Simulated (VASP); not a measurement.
The system is MgF2.

```
Mg F
1.0
     4.93687    0.00000    0.00000
     0.00000    4.93687    0.00000
     0.00000    0.00000    4.93687
Mg F
4 8
Direct
  0.00000 0.50000 0.50000
  0.50000 0.50000 0.00000
  0.50000 0.00000 0.50000
  0.00000 0.00000 0.00000
  0.34040 0.15960 0.84040
  0.15960 0.84040 0.34040
  0.84040 0.34040 0.15960
  0.65960 0.65960 0.65960
  0.34040 0.34040 0.34040
  0.15960 0.65960 0.84040
  0.84040 0.15960 0.65960
  0.65960 0.84040 0.15960
```

The cell comes from a database or a generator and needn't be the stable form of this composition.

Base run:

| Item | Value |
| --- | --- |
| Program | VASP 6.6.1 |
| Functional | r2SCAN |
| Potentials or basis | VASP PAW PBE potentials, release 64 (Mg, F) |
| Cutoff | 520 eV |
| k mesh | 4 × 4 × 4 |
| Occupations | gaussian, width 0.02 eV |
| Spin | no spin polarisation |

Its results: band gap on the k mesh 7.98 eV, direct.

Question: The run is repeated on the same cell with these changes: functional from r2SCAN to PBEsol. What comes out?

Answer: Band gap on the k mesh 6.86 eV, direct.

r2SCAN gives the wider gap, since meta-GGAs in the generalised Kohn-Sham scheme recover part of the derivative discontinuity.

Wall-clock times with 12 atoms in the input: PBEsol band structure, 2.7 min; r2SCAN band structure, 9.8 min. They ran on one MPI rank of AMD EPYC 9R45 (Zen 5). Launch command: `mpirun -np 1 vasp_std > vasp.out`. This isn't a like-for-like benchmark. The hosts were shared with other jobs, which can slow a run.
